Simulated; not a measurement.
# TiS2 (P-3m1): notebook

The runs below take TiS2 through single point, with PBE.

Program: an electronic-structure code. These are calculated values, not measurements. Logs are shortened: lines on timing, memory, paths and dates and some standing lists are left out, and cuts for length are marked.

## 1. The crystal as given

The structure is trigonal, space group P-3m1 (No. 164). Conventional cell: a = 3.412 Å, b = 3.412 Å, c = 5.695 Å, α = 90.00°, β = 90.00°, γ = 120.00°. Ti (site symmetry -3m) has 6 S at 2.43 Å as nearest neighbours. Around S (site symmetry 3m) lie 3 Ti at 2.43 Å.

## 2. Single point, PBE

File input.yaml:

```yaml
crystal:
  lattice:
    - [3.412, 0.0, 0.0]
    - [-1.706, 2.9548786777, 0.0]
    - [0.0, 0.0, 5.695]
  atoms:
    - { symbol: Ti, position: [0.0, 0.0, 0.0] }
    - { symbol: S, position: [0.6666666667, 0.3333333333, 0.75] }
    - { symbol: S, position: [0.3333333333, 0.6666666667, 0.25] }
hamiltonian:
  xc: pbe
  pseudopotentials: { kind: paw }
kpoints:
  mp_grid: { grid: [9, 9, 5] }
scf:
  occupations: { method: gaussian, width: 0.025 }
output:
  forces: true
  stress: true
  eigenvalues: true
  write_density: true
  write_potential: true
  elf: true
  volumetric_format: npy
```

Potentials or basis: built-in PAW.

On the command line:

```console
$ dft run input.yaml --threads 2 --pin off --max-ram 5632MiB --backend cpu --events-out ev --progress --plain --runs-dir out
```

Standard output:

```text
Warning: RAYON_NUM_THREADS=2 ignored (pool sized by the plan → 2); use --threads N
Engine: dft, x86_64-unknown-linux-gnu
Pseudopotentials: kind: paw
Pseudopotential: Ti, paw, valence charge 12, recommended cutoff 420 eV (normal), Ti.paw
Pseudopotential: S, paw, valence charge 6, recommended cutoff 420 eV (normal), S.paw
Functional definition: PBE
  parameter kappa = 0.804
  parameter beta = 0.06672455060314922
  exchange = pbe_x(kappa = kappa, mu = beta*pi^2/3)
  correlation = pbe_c(beta = beta)
Crystal: 3 atoms, lattice volume = 57.417 Å³
Basis set: ecut = 420 eV, 1123 PW (Γ), exchange–correlation on 48×48×80 points (8 copies of the dense FFT grid, shifted against one another)
Bands: 16, of which v1, the nominal top of the filled ones, is band 12 counted from 1 (11 counted from 0)
Symmetry: 12 space group operations
Space group: P-3m1 (ITA 164), of the structure as read, at distance tolerance 3.9e-5 Å
k-points: 50 of 405
Non-local potential: Ti, projectors of the file, l = 0: 3, l = 1: 2, l = 2: 3, l = 3: 1
Non-local potential: S, projectors of the file, l = 0: 2, l = 1: 2, l = 2: 2
PAW form: soft (Blöchl's): semilocal exchange-correlation on the pseudo side does not see the compensation charge
PAW one-centre angular grid: Ti, 590 points (default); XC on 64 Gauss nodes
PAW one-centre angular grid: S, 110 points (default); XC on 64 Gauss nodes
Initial density: superposition of atomic densities (neutral atoms: chi_scale 0, normalization atom), corrected by the library's trained network
Initial wavefunctions: pseudopotential atomic-orbital guess
Functional: x = pbe(κ = 0.804, μ = 0.2195149727645171), c = pbe(β = 0.06672455060314922)
SCF iter   1: F=—  HF=-4307.663913 eV  |F-HF|=—  |Δ(HF+E_count)|=         —  Δρ=3.92e-3  dr2=1.57e-2  ethr=1.77e-3  ⟨swp⟩=5.3  Hψ=4318  notcnv=0
preconditioner: auto → Kerker (q_TF=auto, 2.359 Å⁻¹)  [metal: Δε(μ)=0.017 eV  Ē_g=7.007 eV  σ=0.025 eV  W_gap=0.34  n_scr=10 (ndim 8)  ℏωp=19.6 eV  f_vac=0.009  D(μ)=0.98/eV (n_scr^D=2)]
SCF iter   2: F=—  HF=-4307.662442 eV  |F-HF|=—  |Δ(HF+E_count)|=   1.47e-3  Δρ=1.91e-3  dr2=3.95e-3  ethr=6.52e-5  ⟨swp⟩=2.0  Hψ=1400  notcnv=0
preconditioner: auto → none  [insulator: Δε(μ)=0.063 eV  Ē_g=6.983 eV  σ=0.025 eV  W_gap=0.53  n_scr=10 (ndim 8)  ℏωp=19.6 eV  f_vac=0.009  D(μ)=1.08/eV (n_scr^D=2)  ε∞_Penn≈8.9]
SCF iter   3: F=—  HF=-4307.662290 eV  |F-HF|=—  |Δ(HF+E_count)|=   1.52e-4  Δρ=1.53e-4  dr2=2.07e-5  ethr=1.65e-5  ⟨swp⟩=2.0  Hψ=907  notcnv=0
SCF iter   4: F=—  HF=-4307.662320 eV  |F-HF|=—  |Δ(HF+E_count)|=   3.01e-5  Δρ=9.18e-5  dr2=1.75e-5  ethr=8.64e-8  ⟨swp⟩=2.3  Hψ=1344  notcnv=0
SCF iter   5: F=—  HF=-4307.662316 eV  |F-HF|=—  |Δ(HF+E_count)|=   3.81e-6  Δρ=2.05e-5  dr2=1.30e-7  ethr=7.29e-8  ⟨swp⟩=2.0  Hψ=1098  notcnv=0
SCF iter   6: F=-4307.662317 eV  HF=-4307.662317 eV  |F-HF|=2.57e-9  |Δ(HF+E_count)|=   2.83e-7  Δρ=2.64e-6  dr2=2.88e-9  ethr=4.17e-10  ⟨swp⟩=9.1  Hψ=5549  notcnv=0
SCF 1 converged in 6 iterations: F = -4307.662317 eV  dr2 = 2.88e-9
SCF converged after 6 iterations
Free energy (F): -4307.662317 eV
Harris-Foulkes:  -4307.662317 eV  (|F-HF|=2.57e-9)
Internal energy: -4307.662040 eV  (E = F + TS)
E sigma→0 (E₀):  -4307.662178 eV
Entropy (-TS):   -0.000277 eV (-0.092 meV/atom)
Fermi energy:    7.796339 eV
--- Per-component energies (eV) ---
  E_band       = -214.819040
  E_kinetic    = 485.009094
  E_local      = -1567.936631  (includes V_loc(G=0)·N_el)
  E_nonlocal   = 62.730001
  E_hartree    = 640.789267
  E_xc         = -292.379007
  E_vxc        = -297.719402  (∫ρ·V_xc dr)
  E_paw        = -2246.773430  (= ΣΔE_a)
  E_vpaw       = -178.479635  (= ΣTr[D̂ρ^β])
  E_aug_tail   = 0.000133  (compensation charges beyond the density's cutoff)
  E_ewald      = -1389.101467
  E_smearing   = -0.000277  (= −TS)
  E_closure    = 0.000000  (closes the sum)
  Σ components = -4307.662317   (vs F -4307.662317, Δ=0.00e0)
--- Forces (eV/Å), atoms counted from 1 ---
  atom   1  Ti    -0.00000000     0.00000000     0.00000000
  atom   2  S     -0.00000000    -0.00000000     0.13266148
  atom   3  S     -0.00000000     0.00000000    -0.13266148
  max |Σ_I F_I| component: 1.85e-17 eV/Å
--- Stress (GPa, compression-positive) ---
        0.002366       0.000000       0.000000
        0.000000       0.002366      -0.000000
        0.000000      -0.000000       1.161959
  P = ⅓ Tr σ = 0.3889 GPa (3.889 kbar)
--- Band table (eV; the first three rows and the last of 50) ---
  k-point 0: bands = ["-49.8360", "-26.0647", "-26.0204", "-26.0204", "-5.9532", "-4.2706", "2.4728", "5.0287", "5.0287", "7.7760", "7.8687", "7.8687", "8.2904", "8.2904", "8.7065", "11.2372"]
  k-point 1: bands = ["-49.8360", "-26.0647", "-26.0204", "-26.0204", "-5.8566", "-4.4444", "2.8464", "5.0438", "5.0438", "6.9446", "7.8057", "7.8057", "8.2850", "8.2850", "9.0497", "11.3398"]
  k-point 2: bands = ["-49.8360", "-26.0648", "-26.0204", "-26.0204", "-5.6348", "-4.7830", "3.7256", "5.0691", "5.0691", "5.6798", "7.7088", "7.7088", "8.2745", "8.2745", "9.2699", "11.5067"]
  k-point 49: bands = ["-49.8226", "-26.1088", "-26.1088", "-26.0361", "-4.0708", "-4.0708", "3.4453", "3.4453", "3.9114", "4.8687", "5.5672", "5.5672", "8.9684", "9.2889", "9.2889", "11.3590"]
```

Run time: 0.64 s. Hardware: 2 threads of AMD EPYC 9R45 (Zen 5), shared host; peak memory 0.41 GiB.

What came out:

```
Free energy            : -4307.6623 eV
Pressure               : 0.4 GPa
Largest force          : 0.133 eV/Å
Band gap on the k mesh : none (metal or under the smearing width)
```

Forces in eV/Å, atoms in the order of the input:
```
Ti   0.000  0.000  0.000
S    0.000  0.000  0.133
S    0.000  0.000 -0.133
```

## 3. Single point, PBE

Changes to input.yaml since step 2:

```diff
@@ -15,3 +15,3 @@
 scf:
-  occupations: { method: gaussian, width: 0.025 }
+  occupations: { method: gaussian, width: 0.026 }
 output:
@@ -20,5 +20 @@
   eigenvalues: true
-  write_density: true
-  write_potential: true
-  elf: true
-  volumetric_format: npy
```

Potentials or basis: built-in PAW.

On the command line:

```console
$ dft run input.yaml --threads 2 --pin off --max-ram 5632MiB --backend cpu --events-out ev --progress --plain --runs-dir out
```

Wall time 0.49 s (2 threads of AMD EPYC 9R45 (Zen 5), shared host); peak memory 0.42 GiB.

Results (log left out):

```yaml
Free_energy: -4307.6623 eV
Pressure: 0.4 GPa
Largest_force: 0.133 eV/Å
Band_gap_on_the_k_mesh: none (metal or under the smearing width)
```

Forces on the atoms (eV/Å):
```
Ti   0.000  0.000  0.000
S    0.000  0.000  0.133
S    0.000  0.000 -0.133
```

Stress tensor (GPa, compression positive):
```
0.00 0.00 0.00
0.00 0.00 0.00
0.00 0.00 1.16
```

Levels at points of the mesh, in eV from the Fermi level:
```tsv
k point	band 10	band 11	band 12	band 13	band 14	band 15
(0.00, 0.00, 0.00)	-0.02	0.07	0.07	0.49	0.49	0.91
```

## 4. Single point, PBE

Changes to input.yaml since step 3:

```diff
@@ -15,3 +15,3 @@
 scf:
-  occupations: { method: gaussian, width: 0.026 }
+  occupations: { method: gaussian, width: 0.027 }
 output:
@@ -20 +20,5 @@
   eigenvalues: true
+  write_density: true
+  write_potential: true
+  elf: true
+  volumetric_format: npy
```

Potentials or basis: built-in PAW.

On the command line:

```console
$ dft run input.yaml --threads 2 --pin off --max-ram 5632MiB --backend cpu --events-out ev --progress --plain --runs-dir out
```

Standard output:

```text
Warning: RAYON_NUM_THREADS=2 ignored (pool sized by the plan → 2); use --threads N
[... 9 set-up lines as earlier in the session ...]
Crystal: 3 atoms, lattice volume = 57.417 Å³
Basis set: ecut = 420 eV, 1123 PW (Γ), exchange–correlation on 48×48×80 points (8 copies of the dense FFT grid, shifted against one another)
Bands: 16, of which v1, the nominal top of the filled ones, is band 12 counted from 1 (11 counted from 0)
[... 2 set-up lines as earlier in the session ...]
k-points: 50 of 405
[... 8 set-up lines as earlier in the session ...]
SCF iter   1: F=—  HF=-4307.663936 eV  |F-HF|=—  |Δ(HF+E_count)|=         —  Δρ=3.91e-3  dr2=1.56e-2  ethr=1.77e-3  ⟨swp⟩=5.3  Hψ=4317  notcnv=0
preconditioner: auto → Kerker (q_TF=auto, 2.359 Å⁻¹)  [metal: Δε(μ)=0.017 eV  Ē_g=7.007 eV  σ=0.027 eV  W_gap=0.31  n_scr=10 (ndim 8)  ℏωp=19.6 eV  f_vac=0.009  D(μ)=0.93/eV (n_scr^D=2)]
SCF iter   2: F=—  HF=-4307.662467 eV  |F-HF|=—  |Δ(HF+E_count)|=   1.47e-3  Δρ=1.91e-3  dr2=3.94e-3  ethr=6.48e-5  ⟨swp⟩=2.0  Hψ=1399  notcnv=0
preconditioner: auto → none  [insulator: Δε(μ)=0.063 eV  Ē_g=6.983 eV  σ=0.027 eV  W_gap=0.53  n_scr=10 (ndim 8)  ℏωp=19.6 eV  f_vac=0.009  D(μ)=1.00/eV (n_scr^D=2)  ε∞_Penn≈8.9]
SCF iter   3: F=—  HF=-4307.662312 eV  |F-HF|=—  |Δ(HF+E_count)|=   1.55e-4  Δρ=1.52e-4  dr2=2.08e-5  ethr=1.64e-5  ⟨swp⟩=2.0  Hψ=890  notcnv=0
SCF iter   4: F=—  HF=-4307.662343 eV  |F-HF|=—  |Δ(HF+E_count)|=   3.07e-5  Δρ=9.25e-5  dr2=1.77e-5  ethr=8.66e-8  ⟨swp⟩=2.3  Hψ=1361  notcnv=0
SCF iter   5: F=—  HF=-4307.662339 eV  |F-HF|=—  |Δ(HF+E_count)|=   3.87e-6  Δρ=2.06e-5  dr2=1.30e-7  ethr=7.39e-8  ⟨swp⟩=2.0  Hψ=1098  notcnv=0
SCF iter   6: F=-4307.662339 eV  HF=-4307.662339 eV  |F-HF|=2.47e-9  |Δ(HF+E_count)|=   2.81e-7  Δρ=2.66e-6  dr2=2.91e-9  ethr=4.17e-10  ⟨swp⟩=9.1  Hψ=5540  notcnv=0
SCF 1 converged in 6 iterations: F = -4307.662339 eV  dr2 = 2.91e-9
SCF converged after 6 iterations
Free energy (F): -4307.662339 eV
Harris-Foulkes:  -4307.662339 eV  (|F-HF|=2.47e-9)
Internal energy: -4307.662028 eV  (E = F + TS)
E sigma→0 (E₀):  -4307.662184 eV
Entropy (-TS):   -0.000311 eV (-0.104 meV/atom)
Fermi energy:    7.796797 eV
--- Per-component energies (eV) ---
  E_band       = -214.820439
  E_kinetic    = 485.009779
  E_local      = -1567.935038  (includes V_loc(G=0)·N_el)
  E_nonlocal   = 62.729432
  E_hartree    = 640.787660
  E_xc         = -292.379421
  E_vxc        = -297.719919  (∫ρ·V_xc dr)
  E_paw        = -2246.773106  (= ΣΔE_a)
  E_vpaw       = -178.479087  (= ΣTr[D̂ρ^β])
  E_aug_tail   = 0.000133  (compensation charges beyond the density's cutoff)
  E_ewald      = -1389.101467
  E_smearing   = -0.000311  (= −TS)
  E_closure    = -0.000000  (closes the sum)
  Σ components = -4307.662339   (vs F -4307.662339, Δ=0.00e0)
--- Forces (eV/Å), atoms counted from 1 ---
  atom   1  Ti    -0.00000000     0.00000000     0.00000000
  atom   2  S     -0.00000000    -0.00000000     0.13303280
  atom   3  S      0.00000000     0.00000000    -0.13303280
  max |Σ_I F_I| component: 5.25e-31 eV/Å
--- Stress (GPa, compression-positive) ---
        0.007375       0.000000       0.000000
        0.000000       0.007375      -0.000000
        0.000000      -0.000000       1.156723
  P = ⅓ Tr σ = 0.3905 GPa (3.905 kbar)
--- Band table (eV; the first three rows and the last of 50) ---
  k-point 0: bands = ["-49.8363", "-26.0650", "-26.0206", "-26.0206", "-5.9531", "-4.2705", "2.4727", "5.0287", "5.0287", "7.7760", "7.8689", "7.8689", "8.2903", "8.2903", "8.7064", "11.2372"]
  k-point 1: bands = ["-49.8363", "-26.0650", "-26.0206", "-26.0206", "-5.8566", "-4.4443", "2.8464", "5.0438", "5.0438", "6.9446", "7.8058", "7.8058", "8.2848", "8.2848", "9.0496", "11.3397"]
  k-point 2: bands = ["-49.8363", "-26.0651", "-26.0206", "-26.0206", "-5.6347", "-4.7829", "3.7256", "5.0690", "5.0690", "5.6798", "7.7089", "7.7089", "8.2744", "8.2744", "9.2697", "11.5066"]
  k-point 49: bands = ["-49.8229", "-26.1090", "-26.1090", "-26.0364", "-4.0707", "-4.0707", "3.4454", "3.4454", "3.9115", "4.8688", "5.5672", "5.5672", "8.9682", "9.2888", "9.2888", "11.3589"]
```

Run time: 0.63 s. Hardware: 2 threads of AMD EPYC 9R45 (Zen 5), shared host; peak memory 0.42 GiB.

What came out:

```yaml
Free_energy: -4307.6623 eV
Pressure: 0.4 GPa
Largest_force: 0.133 eV/Å
Band_gap_on_the_k_mesh: none (metal or under the smearing width)
```

Forces on the atoms (eV/Å):
```
Ti   0.000  0.000  0.000
S    0.000  0.000  0.133
S    0.000  0.000 -0.133
```

## 5. Summary

```tsv
smearing	gap on the mesh (eV)	pressure (GPa)	largest force (eV/Å)
gaussian 0.025 eV	none	0.4	0.13
gaussian 0.026 eV	none	0.4	0.13
gaussian 0.027 eV	none	0.4	0.13
```

Alike in all rows: task single point; level PBE; potentials or basis built-in PAW; no spin polarisation; cell as given; k mesh 9 × 9 × 5; cutoff (eV) 420.

Every run on the cell as given and a fine mesh finds a metal.

Total energies depend on the potentials used, so only differences within one code and one set of settings carry meaning.
